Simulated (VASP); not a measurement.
Write the native input for VASP 6.6.1 that does the following.

```yaml
Task: single point
Functional: PBE
Potentials_or_basis: VASP PAW PBE potentials, release 64 (Y_sv, Ni)
Cutoff: 520 eV
k_mesh: 6 × 6 × 7
Occupations: fermi-dirac, width 0.05 eV
Spin: collinear spin, ferromagnetic start
Starting_moments: "[0.0, 1.0, 1.0, 1.0, 1.0, 1.0] μB"
Further_INCAR_settings: ALGO = Normal; EDIFF = 1e-07; NBANDS = 44
```

The structure of YNi5 lies in POSCAR:

```
YNi5
1.0
    4.8800000000      0.0000000000      0.0000000000
   -2.4400000000      4.2262039705      0.0000000000
    0.0000000000      0.0000000000      3.9800000000
Y Ni
1 5
Direct
   -0.0039270000     -0.0031500000     -0.0003600000
    0.6701830000      0.3271900000      0.0054950000
    0.3325920000      0.6670460000     -0.0038220000
    0.0213350000      0.5095900000      0.5015890000
    0.5070500000      0.5007490000      0.4999930000
    0.5050220000      0.0023930000      0.5068050000
```

The cell isn't the ideal one: atoms moved at random, drawn with an rms of 0.05 Å.

One way to write it, as run:

INCAR

```
SYSTEM = YNi5
ALGO     = Normal         ! electronic algorithm
EDIFF    = 1E-7           ! SCF threshold, eV
ENCUT    = 520            ! plane-wave cutoff, eV
GGA      = PE             ! functional
ISIF     = 2              ! what is computed and relaxed
ISMEAR   = -1             ! smearing method
ISPIN    = 2              ! spin polarisation
LASPH    = .True.         ! aspherical terms in the spheres
LCHARG   = .False.        ! write CHGCAR
LMAXMIX  = 4              ! l up to which the mixer works
LORBIT   = 11             ! projections on sites
LREAL    = .False.        ! projectors in reciprocal space
LWAVE    = .False.        ! write WAVECAR
MAGMOM   = 0 1 1 1 1 1    ! initial moments
NBANDS   = 44             ! bands
NELM     = 150            ! most SCF steps
PREC     = Accurate       ! precision mode
SIGMA    = 0.05           ! smearing width, eV
```

KPOINTS

```
k-points
0
Gamma
  6 6 7
  0 0 0
```

Potentials or basis: VASP PAW PBE potentials, release 64 (Y_sv, Ni).

Command:

```bash
$ cat potpaw_PBE.64/Y_sv/POTCAR potpaw_PBE.64/Ni/POTCAR > POTCAR
$ mpirun -np 1 vasp_std > vasp.out
```

It gave:

The pressure is -0.4 GPa and the largest force is 0.879 eV/Å. The band gap on the k mesh is none (metal or under the smearing width), the net moment is 0.00 μB per cell and the valence electrons inside the program's atomic spheres are Y 9.65; Ni 9.33, 9.35, 9.31.

Run time: 12 min on 1 thread of Intel(R) Xeon(R) 6975P-C (Granite Rapids), with other jobs on the host, peak memory 0.72 GiB.
